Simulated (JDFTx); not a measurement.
Runs of JDFTx 1.7.0 (patched build) on TlBr. Symmetry: Pm-3m, No. 221, cubic system. The conventional cell has a = 3.980 Å, b = 3.980 Å, c = 3.980 Å, α = 90.00°, β = 90.00°, γ = 90.00°. Tl (site symmetry m-3m) has 8 Br at 3.45 Å as nearest neighbours. Br (site symmetry m-3m) is surrounded by 8 Tl at 3.45 Å. 

```tsv
task	level	potentials or basis	k mesh	cutoff (eV)	max SCF steps	SCF threshold on the energy	solver of the electrons	further solve for the empty bands	band ratio of the Davidson solver	mesh quality	gap on the mesh (eV)	pressure (GPa)
single point	PBEsol	PseudoDojo-SR-PBEsol-0.4.1-standard	7 × 7 × 7	844	100	1e-09 Ha	scf	yes	-	not flagged	2.19	(b)
single point	SCAN	SG15-PBE-1.2	3 × 3 × 3	1088	100	1e-09 Ha	scf	yes	-	coarse	3.88	(a)
single point	r2SCAN	SG15-PBE-1.2	3 × 3 × 3	1088	100	1e-09 Ha	scf	yes	-	coarse	3.99	-0.3
single point	LDA	PseudoDojo-SR-LDA-0.4.1-standard	7 × 7 × 7	844	100	1e-09 Ha	scf	yes	-	not flagged	2.14	-2.8
```

Alike in all rows: no spin polarisation; cell as given; smearing fermi-dirac 0.05 eV.

Problem. Estimate the missing entries.

Solution. (a) -0.4; (b) -1.2.

Caveats: some runs use coarse meshes; spin-orbit coupling is left out, which as a rule narrows the gap of such compounds by several tenths of an eV; an odd mesh through Γ misses points on the zone boundary, where band edges often lie; the empty levels aren't tightly converged (some runs); the potentials were made for another functional, which shifts forces and pressure (some runs).

A k mesh can miss the band edges, and the runs leave out spin-orbit coupling on Br, Tl.

Runs at the PBE level aren't shown here.

Wall-clock times with 2 atoms in the input: LDA single point, 44 s; PBEsol single point, 45 s; r2SCAN single point, 96 s; SCAN single point, 1.7 min. They ran on one thread of Arm Neoverse V1. Launch command: `jdftx -c 1 -i TlBr.in -o TlBr.out`. The times give a sense of scale, and aren't a controlled comparison. The hosts were shared with other jobs.
